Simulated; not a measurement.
Computed with DFT PBE, scalar-relativistic, plane waves, PAW. Settings: cutoff 420 eV, Γ-centred meshes spaced at most about 0.3 Å⁻¹, and about 0.25 Å⁻¹ or finer for metals (2π included), Gaussian smearing. No spin polarisation.

Each guess is relaxed in cell and atoms at zero pressure, on a coarse mesh first where it starts far from rest and then on a converged one. The steps can't lower the symmetry of the start, but it can rise. Energies are static (0 K, no zero-point motion).

This guess for InSb isn't its lowest structure:

```
CELL_PARAMETERS angstrom
4.45708 0.00000 0.00000
0.00000 4.45708 0.00000
0.00000 0.00000 9.66118
ATOMIC_POSITIONS crystal
In 0.50000 0.00000 0.00000
In 0.00000 0.50000 0.00000
In 0.50000 0.50000 0.00000
Sb 0.00000 0.00000 0.77557
Sb 0.00000 0.00000 0.22443
Sb 0.00000 0.00000 0.50000
```

Q: Where does the relaxation end?

A: P4/mmm at 32.0 Å³/atom → P4/mmm at 48.6 Å³/atom. Conventional cell: a = 5.777 Å, c = 8.742 Å. Around In on a site of symmetry mmm lie 2 In at 2.89 Å and 4 Sb at 3.31 Å; around In on a site of symmetry 4/mmm lie 4 In at 2.89 Å; around Sb on a site of symmetry 4mm lie 1 Sb at 2.75 Å, 1 Sb at 3.24 Å and 4 In at 3.31 Å; around Sb on a site of symmetry 4/mmm lie 2 Sb at 2.75 Å.

```yaml
crystal:
  lattice:
    - [5.77702, 0.00000, 0.00000]
    - [0.00000, 5.77702, 0.00000]
    - [0.00000, 0.00000, 8.74174]
  atoms:
    - { symbol: In, position: [0.50000, 0.00000, 0.00000] }
    - { symbol: In, position: [0.00000, 0.50000, 0.00000] }
    - { symbol: In, position: [0.50000, 0.50000, 0.00000] }
    - { symbol: Sb, position: [0.00000, 0.00000, 0.81496] }
    - { symbol: Sb, position: [0.00000, 0.00000, 0.18504] }
    - { symbol: Sb, position: [0.00000, 0.00000, 0.50000] }
```

Q: How far does this end lie above the lowest form of InSb relaxed in the same way, and what is that form?

A: It lies 0.59 eV/atom above the lowest of the 15 forms computed, a structure that the Crystallography Open Database (COD) lists, of the zinc blende type. Space group F-43m (No. 216), cubic, a = 6.635 Å. In has 4 Sb at 2.87 Å; around Sb lie 4 In at 2.87 Å. That form has 36.5 Å³/atom and no gap on its mesh, nor has the guess's end. Counting Sb atoms around In (those within 1.25 times the shortest such distance or 1.15 times the sum of covalent radii; the shortest distance is added where it is long for a bond; a slash parts the counts of unlike sites), the guess's end has In 4/8 from 4.4 Å and the lowest form has In 4. The guess's end holds Sb–Sb units of three or more atoms (shortest 2.75 Å); in the lowest form the shortest Sb–Sb distance is 4.69 Å.

These runs have no spin–orbit coupling, which can matter for Sb. The zero gap of F-43m may come from the functional, which often closes small gaps. Some types were kept out of the candidates beforehand, so the set may lack a known form.
